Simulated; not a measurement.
The system is VAu4.

```
CELL_PARAMETERS angstrom
-3.24553 3.24553 2.01503
3.24553 -3.24553 2.01503
3.24553 3.24553 -2.01503
ATOMIC_POSITIONS crystal
Au 0.20474 0.60342 0.80816
Au 0.79526 0.39658 0.19184
Au 0.60342 0.79526 0.39867
Au 0.39658 0.20474 0.60133
V 0.00000 0.00000 0.00000
```

The cell is a database's computed one.

Base run:

| Property | Result |
| --- | --- |
| Program | unnamed code |
| Functional | PBEsol |
| Potentials or basis | built-in PAW |
| Cutoff | 420 eV (not typed: the program's choice for these potentials) |
| k mesh | 6 × 6 × 6 |
| Occupations | fermi-dirac, width 0.05 eV |
| Spin | no spin polarisation |

Its results: band gap on the k mesh none (metal or under the smearing width); pressure -8.1 GPa; largest force 0.215 eV/Å.

Q: The run is repeated on the same cell with these changes: spin from no spin polarisation to collinear spin, ferromagnetic start. What comes out?

A: Band gap on the k mesh none (metal or under the smearing width); pressure -6.5 GPa; net moment 1.81 μB per cell; site moments Au -0.00; V +1.73 μB; largest force 0.088 eV/Å.

Caveats: the PAW data sets come from PBE, with cores solved anew for the run's functional, which leaves a small shift of forces and pressure.

Timing: of two timed runs behind this (PBEsol single point; inputs of 5 atoms), the shorter took 4.5 s of wall time and the longer 15 s, on 2 threads of Arm Neoverse V1. Launch command: `dft run input.yaml --threads 2 --pin off --max-ram 5632MiB --backend cpu --events-out ev --progress --plain --runs-dir out`. The hosts were shared, and the program was a development build.
